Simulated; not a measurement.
Space group Pnnm (No. 58). a = 6.710 Å, b = 6.969 Å, c = 4.387 Å, α = 90.00°, β = 90.00°, γ = 90.00°
| atom | site | symmetry | x | y | z |
| --- | --- | --- | --- | --- | --- |
| Ca | 2a | ..2/m | 0.0000 | 0.0000 | 0.0000 |
| Br | 4g | ..m | 0.2756 | 0.3289 | 0.0000 |

Equation of state of this CaBr₂ structure (not necessarily the ground state), with shape and atoms relaxed at each volume where symmetry leaves them free. Method: DFT PBE, scalar-relativistic, plane waves, PAW.

Settings: cutoff 420 eV, Γ-centred mesh 4×4×6 on the computed 6-atom cell, Gaussian smearing of 0.02 eV; no spin polarisation.

```csv
V (Å³/atom),E − E(largest V) (meV/atom),P (GPa),gap on mesh (eV)
30.088,17.64,3.35,4.44
31.113,-0.04,2.21,4.50
32.139,-11.14,1.27,4.55
33.165,-16.93,0.56,4.62
34.190,-18.56,-0.02,4.55
35.216,-17.01,-0.47,4.43
36.242,-11.94,-1.11,4.33
37.610,0.00,-1.71,4.23
```

Q: Fit a third-order Birch–Murnaghan equation to E(V).

A: V0 = 34.13 Å³/atom, B0 = 20 GPa, B0' = 4.0.

Wall times with 6 atoms in the input, where recorded: PBE cell relaxation, 32 s on 2 threads of Arm Neoverse V2; PBE fixed-volume relaxation (7 runs), 32 to 93 s each on one thread (processor not recorded). This isn't a like-for-like benchmark. Some hosts were shared with other jobs. The program was a development build.
